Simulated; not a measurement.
Calculated electric field gradients for Ta₂O₅

The cell is a COD entry whose atoms were relaxed with PBE, the cell held.

Space group Pccm (No. 49); a = 3.6770, b = 6.2170, c = 7.7940 Å.

| site | Wyckoff | site symmetry | x | y | z |
| --- | --- | --- | --- | --- | --- |
| Ta1 | 2b | ..2/m | 0.5000 | 0.5000 | 0.5000 |
| Ta3 | 2a | ..2/m | 0.0000 | 0.0000 | 0.5000 |
| O5 | 4q | ..m | 0.9986 | 0.6780 | 0.5000 |
| O9 | 2h | 222 | 0.5000 | 0.5000 | 0.7500 |
| O11 | 2d | ..2/m | 0.5000 | 0.0000 | 0.5000 |
| O13 | 2e | 222 | 0.0000 | 0.0000 | 0.7500 |

One atom of each set is listed.

Level of theory: DFT, PBEsol, plane waves and PAW, scalar-relativistic, 420 eV cutoff, Γ-centred 7×4×3 k-points, Fermi–Dirac smearing 0.02 eV.

Conventions: |V_zz| ≥ |V_yy| ≥ |V_xx|, η = (V_xx − V_yy)/V_zz, C_Q = eQV_zz/h.

181Ta: I = 7/2, Q = 3170 mb; ¹⁷O: I = 5/2, Q = -25.58 mb. Q values from Pyykkö, Mol. Phys. 116, 1328 (2018).

```json
{"site": "Ta1", "atoms": "2", "first shell": "6 O at 1.95–2.15 Å", "V_xx, V_yy, V_zz (10²¹ V/m²)": "-8.59, -63.3, 71.9", "η": "0.76", "C_Q (MHz)": "5512"}
{"site": "Ta3", "atoms": "2", "first shell": "6 O at 1.84–2.00 Å", "V_xx, V_yy, V_zz (10²¹ V/m²)": "-1.05, -47.2, 48.2", "η": "0.96", "C_Q (MHz)": "3697"}
{"site": "O5", "atoms": "4", "first shell": "3 Ta at 2.00–2.15 Å", "V_xx, V_yy, V_zz (10²¹ V/m²)": "-1.50, -4.71, 6.21", "η": "0.52", "C_Q (MHz)": "-3.84"}
{"site": "O9", "atoms": "2", "first shell": "2 Ta at 1.95 Å, angle 180°", "V_xx, V_yy, V_zz (10²¹ V/m²)": "0.15, 2.37, -2.51", "η": "0.88", "C_Q (MHz)": "1.55"}
{"site": "O11", "atoms": "2", "first shell": "2 Ta at 1.84 Å, angle 180°", "V_xx, V_yy, V_zz (10²¹ V/m²)": "-3.26, -3.86, 7.12", "η": "0.08", "C_Q (MHz)": "-4.40"}
{"site": "O13", "atoms": "2", "first shell": "2 Ta at 1.95 Å, angle 180°", "V_xx, V_yy, V_zz (10²¹ V/m²)": "0.75, 1.52, -2.26", "η": "0.34", "C_Q (MHz)": "1.40"}
```

At this cell the PBEsol pressure is 2.3 GPa (principal stresses up to 11 GPa in size), so it isn't the equilibrium cell of PBEsol. This high-symmetry form of Ta2O5 is unstable when cold, to bending of the straight metal–oxygen–metal chains of this idealised model. The symmetry of the cell holds that distortion back, wholly or in part, and it would change the field gradients, the more the larger the distortion. Without spin–orbit coupling the gradients at and beside Ta can be off by some per cent, at some sites by more. With a gap of 0.4 eV on this mesh, the gradients can still move by some per cent as the k-mesh gets denser. Where η is near 1 the sign of V_zz means little.

Hardware: 4 threads of Arm Neoverse V1 (aarch64; 8 cores open to the job, memory cap 8.0 GiB, no GPU), a shared host with a load of 0.3 a core. Wall time 8.5 s, CPU time 31 s, peak memory 0.77 GiB.
